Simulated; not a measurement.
## TiGaPd: what symmetry allows forces and stress to be

```
Ti Ga Pd
1.0
     4.53168    0.00000    0.00000
    -2.26584    3.92455    0.00000
     0.00000    0.00000    5.45064
Ti Ga Pd
2 2 2
Direct
  0.00000 0.00000 0.03928
  0.00000 0.00000 0.53928
  0.33333 0.66667 0.73309
  0.66667 0.33333 0.23309
  0.33333 0.66667 0.22763
  0.66667 0.33333 0.72763
```

All numbers below come from DFT PBE, scalar-relativistic, plane waves, PAW.

Plane waves to 420 eV, a k mesh through Γ of 9×9×6 on the computed 6-atom cell and Gaussian smearing (0.10 eV); no spin polarisation.

This distorted cell has space group P6_3mc, with 12 operations.

Task: Without a calculation: in which directions can each atom feel a force?

Result: A force must be left unchanged by every operation that keeps its atom in place, so it lies in the space that those operations leave fixed. Atoms that the group maps onto each other feel forces of one size.
```json
{"atom": "Ti1", "site symmetry": "3m.", "operations at the site": "6", "equivalent to atom": "1", "allowed force (Cartesian)": "along (0.00, 0.00, 1.00)"}
{"atom": "Ti2", "site symmetry": "3m.", "operations at the site": "6", "equivalent to atom": "1", "allowed force (Cartesian)": "along (0.00, 0.00, 1.00)"}
{"atom": "Ga3", "site symmetry": "3m.", "operations at the site": "6", "equivalent to atom": "3", "allowed force (Cartesian)": "along (0.00, 0.00, 1.00)"}
{"atom": "Ga4", "site symmetry": "3m.", "operations at the site": "6", "equivalent to atom": "3", "allowed force (Cartesian)": "along (0.00, 0.00, 1.00)"}
{"atom": "Pd5", "site symmetry": "3m.", "operations at the site": "6", "equivalent to atom": "5", "allowed force (Cartesian)": "along (0.00, 0.00, 1.00)"}
{"atom": "Pd6", "site symmetry": "3m.", "operations at the site": "6", "equivalent to atom": "5", "allowed force (Cartesian)": "along (0.00, 0.00, 1.00)"}
```

That leaves 3 independent force components of 18, tied by 1 condition that the forces sum to zero, so 2 remain. A relaxation in this cell that keeps the symmetry moves the atoms in these directions alone.

Task: And the stress tensor?

Result: It must be invariant under the point group, which leaves 2 independent components: yz, xz, xy vanish; xx = yy.

Task: Do the computed values obey this?

Result: Yes. Forces (eV/Å):
```
Ti1  0.000  0.000 -0.883
Ti2  0.000  0.000 -0.883
Ga3  0.000  0.000  0.459
Ga4  0.000  0.000  0.459
Pd5  0.000  0.000  0.423
Pd6  0.000  0.000  0.423
```

Stress (GPa, compression positive, xx yy zz yz xz xy): -5.03 -5.03 -2.81 0.00 0.00 0.00. The program imposes the same operations on density, forces and stress, so this confirms the analysis and is no independent test of the calculation.

The PBE single point behind this (6 atoms in its input) took 36 s on one thread (processor not recorded). The program was a development build.
